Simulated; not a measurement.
MnSe (Fm-3m): the volume from the results

```xyz
2
Lattice="0.0000 2.7200 2.7200 2.7200 0.0000 2.7200 2.7200 2.7200 0.0000" Properties=species:S:1:pos:R:3 pbc="T T T"
Mn    0.0000    0.0000    0.0000
Se    2.7200    2.7200    2.7200
```

The reference geometry is a structure as deposited in COD (the entry's cell lengths or inner coordinates differ somewhat from later room-temperature determinations); nothing is relaxed.

Settings: PBE, 11×11×11 k mesh, Fermi–Dirac smearing of 0.03 eV. PAW means the program on its default frozen-core files. Site moments are integrated in spheres about the atoms. Start moments (μB): Mn1 4.

The cell is scaled evenly, and every run starts from the same moments. Some of the runs:

```json
{"V/V₀": "0.88", "cell moment (μB)": "4.31", "largest site moment (μB)": "3.92", "F − F(V₀) (meV/atom)": "29"}
{"V/V₀": "1", "cell moment (μB)": "4.75", "largest site moment (μB)": "4.29", "F − F(V₀) (meV/atom)": "0"}
{"V/V₀": "1.2", "cell moment (μB)": "4.99", "largest site moment (μB)": "4.55", "F − F(V₀) (meV/atom)": "127"}
```

Task: Another run of the series gave cell moment (μB) = 4.92, largest site moment (μB) = 4.47, F − F(V₀) (meV/atom) = 57. At which V/V₀ was it made?
A. 1.06
B. 0.94
C. 0.76
D. 1.12
E. 0.82
F. 0.7

Result: D. V/V₀ = 1.12.

Task: Another run of the series gave cell moment (μB) = 4.83, largest site moment (μB) = 4.38, F − F(V₀) (meV/atom) = 20. At which V/V₀ was it made?
A. 1.06
B. 0.76
C. 0.7
D. 1.12
E. 0.94
F. 0.82

Result: A. V/V₀ = 1.06.

The whole series:

```csv
V/V₀,cell moment (μB),largest site moment (μB),F − F(V₀) (meV/atom)
0.7,3.36,3.05,406
0.76,3.82,3.46,214
0.82,4.11,3.73,94
0.88,4.31,3.92,29
0.94,4.54,4.12,3
1,4.75,4.29,0
1.06,4.83,4.38,20
1.12,4.92,4.47,57
1.2,4.99,4.55,127
```

Under strong compression frozen cores are worth checking against an all-electron run. These are results for the start and cell typed. The real compound can order otherwise, in a larger cell, or not at all, since semilocal functionals at zero temperature often overstate magnetism.

Cost: 9 timed runs behind this (inputs of 2 atoms) needed 6.1 to 9.8 s of wall time each (median 8 s), on one thread of Arm Neoverse V1. Launch command: `dft run input.yaml --threads 1 --pin off --max-ram 3072MiB --backend cpu --events-out ev --progress --plain --runs-dir out`. The hosts were shared, so the times are rough. The program was a development build.
